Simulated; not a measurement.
**ScSi: relaxation and properties**

This session takes ScSi and sets out to relax cell and atoms.

Computed with an electronic-structure code (DFT PBE, scalar-relativistic, plane waves, PAW, unless a step's input says otherwise).

It takes space group Cmcm (No. 63, orthorhombic). Conventional cell: a = 3.994 Å, b = 9.907 Å, c = 3.667 Å, α = 90.00°, β = 90.00°, γ = 90.00°. Sc (site symmetry m2m) has 7 Si at 2.77 to 2.95 Å as nearest neighbours. Around Si (site symmetry m2m) lie 2 Si at 2.43 Å and 7 Sc at 2.77 to 2.95 Å.

Structure file:

```xyz
4
Lattice="1.9970 -4.9535 0.0000 1.9970 4.9535 0.0000 0.0000 0.0000 3.6674" Properties=species:S:1:pos:R:3 pbc="T T T"
Sc    1.9970    3.5744    0.9169
Sc    1.9970   -3.5744    2.7506
Si    1.9970    0.7981    0.9169
Si    1.9970   -0.7981    2.7506
```

Source of the structure: the Materials Project (structure only).

The structure above is the start of the run; the results belong to its end.

| quantity | value |
| --- | --- |
| relaxed cell (conventional) | a = 3.995 Å, b = 9.910 Å, c = 3.669 Å, α = 90.00°, β = 90.00°, γ = 90.00° |
| space group (0.01 Å) | Cmcm (No. 63) |
| volume | 18.16 Å³/atom |
| formation energy (elements from runs with the same settings, not shown) | -0.84 eV/atom |

In words: The volume hardly moved (+0.1 %).

**Question.** Which input and command would start the relaxation behind these results?

A: The one used for the relaxation. It is one of several that fit.

Contents of input.yaml:

```yaml
crystal:
  lattice:
    - [1.9969585645, -4.9534918553, 0.0]
    - [1.9969585645, 4.9534918553, 0.0]
    - [0.0, 0.0, 3.66744889]
  atoms:
    - { symbol: Sc, position: [0.13920703, 0.86079297, 0.25] }
    - { symbol: Sc, position: [0.86079297, 0.13920703, 0.75] }
    - { symbol: Si, position: [0.41943606, 0.58056394, 0.25] }
    - { symbol: Si, position: [0.58056394, 0.41943606, 0.75] }
basis:
  ecutwfc: 420
kpoints:
  mp_grid: { grid: [12, 12, 12] }
hamiltonian:
  xc: pbe
scf:
  occupations: { method: gaussian, width: 0.1 }
output:
  forces: true
  stress: true
  eigenvalues: true
relax:
  adjacent_minimum: "off"
  f_tol: 0.005
  max_steps: 80
  cell: { stress_tol: 0.05 }
```

Launch:

```bash
dft run input.yaml --threads 2 --pin off --max-ram 5120MiB --backend cpu --events-out ev --progress --plain --runs-dir out
```

Wall times with 4 atoms in the input: PBE single point, 2.3 s; PBE cell relaxation, 45 s. They ran on 2 threads of AMD EPYC 7B13 (Zen 3). This isn't a like-for-like benchmark. The hosts were shared, so the times are rough. The program was a development build.
